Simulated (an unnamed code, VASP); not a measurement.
S: VASP beside the unnamed code

```xyz
1
Lattice="1.6385 0.9460 0.8613 -1.6385 0.9460 0.8613 0.0000 -1.8920 0.8613" Properties=species:S:1:pos:R:3 pbc="T T T"
S     0.0000    0.0000    0.0000
```

This isn't the form of S at room conditions, which is orthorhombic, of S8 rings.

Alike in both runs: task relaxation of cell and atoms; functional PBE; dispersion D3(BJ); k mesh 8 × 8 × 8; occupations methfessel-paxton of order 1, width 0.02 eV; no spin polarisation.

```csv
,VASP,unnamed code
version,VASP 6.6.1,unnamed code
potentials or method,"VASP PAW PBE potentials, release 64 (S)","plane waves, PAW"
plane-wave cutoff (eV),600,420
valence electrons in the cell,6,6
```

```csv
,VASP,unnamed code,unnamed code less VASP
relaxed volume (Å³/atom),16.58,16.72,+0.143
relaxed cell length with the largest relative difference (Å),2.553,2.559,+0.0058
energy change over the relaxation (meV/atom),-2909,-2959,-50.4
```

Caveats: the k mesh is coarse (spacing up to 0.41 Å⁻¹), so the values aren't converged; the volume moved by over 15 %; the volume moved by +107 % from the deposited cell, more than functionals usually miss; pairwise dispersion overbinds metals, which lowers pressure and volume. Zero-point motion and thermal expansion aren't in these numbers.
